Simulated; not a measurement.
Space group R-3m:H (No. 166). a = 3.924 Å, b = 3.924 Å, c = 22.437 Å, α = 90.00°, β = 90.00°, γ = 120.00°
```csv
atom,site,symmetry,x,y,z
Ba,6c,3m,0.3333,0.6667,0.9341
N,3a,-3m,0.0000,0.0000,0.0000
```

Equation of state of this Ba2N structure (not necessarily the ground state), with shape and atoms relaxed at each volume where symmetry leaves them free. It has no gap at any of these volumes. All numbers below come from an electronic-structure code, DFT PBEsol, scalar-relativistic, plane waves, PAW.

Cutoff 420 eV; k points 12×12×12 on the computed 3-atom cell (Γ-centred); Gaussian smearing, width 0.10 eV; no spin polarisation.

```csv
V (Å³/atom),E − E(largest V) (meV/atom),P (GPa)
31.251,1.66,1.32
32.249,-4.30,0.62
33.246,-6.20,-0.01
34.243,-4.60,-0.52
35.241,0.00,-0.96
```

Question: Fit a third-order Birch–Murnaghan equation to E(V).

Answer: V0 = 33.26 Å³/atom, B0 = 19 GPa, B0' = 4.0.

Spin-orbit coupling is left out, which matters for the bands of heavy elements. Spin polarisation was left out, and a magnetic state may lie lower.

Wall-clock times with 3 atoms in the input, where recorded: PBEsol cell relaxation, 2 min; PBEsol fixed-volume relaxation (4 runs), 1.9 to 2.2 min each. They ran on one thread of Arm Neoverse V1. Each time covers all that its run computed. The hosts were shared, so the times are rough. The program was a development build.
